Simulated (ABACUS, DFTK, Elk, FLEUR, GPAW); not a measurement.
Equation of state of YN under PBEsol

```yaml
crystal:
  lattice:
    - [0.00000, 2.43850, 2.43850]
    - [2.43850, 0.00000, 2.43850]
    - [2.43850, 2.43850, 0.00000]
  atoms:
    - { symbol: Y, position: [0.00000, 0.00000, 0.00000] }
    - { symbol: N, position: [0.50000, 0.50000, 0.50000] }
```

The cell was scaled at fixed shape and fractions and run with ABACUS, PseudoDojo NC SR 0.4.1 PBEsol standard, plane waves, cutoff 1143 eV; PBEsol, k mesh 9 × 9 × 9 on the cell of 2 atoms, fermi-dirac occupations of 0.05 eV, no spin polarisation, no spin-orbit coupling. Energies are those that the program minimises, any entropy of the smearing included.

| V (Å³/atom) | energy over the lowest row (meV/atom) |
| --- | --- |
| 13.6300 | 18.70 |
| 13.9200 | 5.72 |
| 14.2100 | 0.00 |
| 14.5000 | 0.82 |
| 14.7900 | ? |
| 15.0800 | 19.50 |
| 15.3700 | 36.24 |

Task: Fit the third-order Birch-Murnaghan form, give V0, B0 and B′, and predict the energy left open.

Result: With y = (V0/V)^(2/3), E = E0 + (9 V0 B0/16) [(y - 1)³ B′ + (y - 1)² (6 - 4y)]. Least squares through the rows shown give V0 = 14.3157 Å³/atom, E0 = -0.42 meV, B0 = 171.3 GPa (1 eV/Å³ = 160.218 GPa) and B′ = 4.23, with a largest miss of 0.01 meV. At V = 14.7900 the form with these constants gives 7.52 meV; the run gave 7.51 meV an atom. Other set-ups at this level, from all their volumes (Å³/atom, GPa): DFTK, PseudoDojo SR PBEsol 0.4.1 standard (PBEsol): V0 14.319, B0 171; Elk, all-electron APW+lo, large basis: V0 14.316, B0 170.8; FLEUR, all-electron, FLAPW: V0 14.318, B0 171.2; GPAW, PAW data sets generated for this functional: V0 14.260, B0 171.

Wall-clock times with 2 atoms in the input, where recorded: PBEsol equation of state in GPAW, 2.3 min on one thread, on Arm Neoverse V2 or Intel Xeon Platinum 8488C (Sapphire Rapids). The times give a sense of scale. The hosts were shared, so the times are rough.
